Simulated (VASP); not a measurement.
A run of VASP 6.6.1 is set up as follows.

File INCAR:

```
PREC     = Accurate       # precision mode
ENCUT    = 450            # plane-wave cutoff, eV
EDIFF    = 1E-6           # SCF threshold, eV
ISMEAR   = 0              # smearing method
SIGMA    = 0.05           # smearing width, eV
LREAL    = False          # projectors in reciprocal space
LASPH    = True           # aspherical terms in the spheres
NELM     = 150            # most SCF steps
ALGO     = Normal         # electronic algorithm
ISIF     = 2              # what is computed and relaxed
LWAVE    = False          # write WAVECAR
LCHARG   = False          # write CHGCAR
ISPIN    = 2              # spin polarisation
MAGMOM   = 5 -2 0 0 0 0 0 0 # initial moments
LORBIT   = 11             # projections on sites
LMAXMIX  = 4              # l up to which the mixer works
LDAU     = True           # DFT+U
LDAUTYPE = 2            
LDAUL    = 2 -1 -1        # shell
LDAUU    = 4 0 0          # U, eV
LDAUJ    = 0 0 0        
LDAUPRINT= 1            
GGA      = PS             # functional
KPAR     = 4
```

Contents of KPOINTS:

```
regular mesh
0
Gamma
  9 9 7
```

POSCAR

```
NaFeO2
1.0
    1.5093693300      0.8714347900      5.3113561300
   -1.5093693300     -0.8714347800     10.6227122600
    0.0000000000     -3.4857391400     10.6227122600
Fe Na O
2 2 4
Direct
    0.5000000000      0.5000000000      0.0000000000
    0.5000000000      0.5000000000      0.5000000000
    0.0000000000      0.0000000000      0.0000000000
    0.0000000000      0.0000000000      0.5000000000
    0.2220000000      0.2220000000      0.0000000000
    0.7780000000      0.7780000000      0.0000000000
    0.2220000000      0.2220000000      0.5000000000
    0.7780000000      0.7780000000      0.5000000000
```

Potentials or basis: VASP PAW PBE potentials, release 64 (Fe, Na_pv, O).

Command:

```sh
$ cat potpaw_PBE.64/Fe/POTCAR potpaw_PBE.64/Na_pv/POTCAR potpaw_PBE.64/O/POTCAR > POTCAR
$ mpirun -np 4 vasp_std > vasp.out
```

Question: Estimate the net moment.

Answer: 0.00 μB per cell.

Question: What does it give for the site moments?

Answer: Fe +4.21, -4.21; Na +0.01, -0.01; O -0.08, +0.08 μB.

Eigenvalues of the final occupation matrices:
```tsv
site	spin	trace	eigenvalues
site 1 d	1	5.10	0.98 0.98 0.98 1.07 1.08
site 1 d	2	0.91	0.07 0.10 0.10 0.31 0.32
site 2 d	1	0.91	0.07 0.10 0.10 0.31 0.32
site 2 d	2	5.10	0.98 0.98 0.98 1.07 1.08
```

Caveat: an odd mesh through Γ misses points on the zone boundary, where band edges often lie. The state reached can hang on the start; a lower one may exist.

The PBEsol+U single point behind this (8 atoms in its input) took 38 min of wall time on 4 MPI ranks of Intel Xeon Platinum 8488C (Sapphire Rapids). The host was shared with other jobs, which can slow a run.
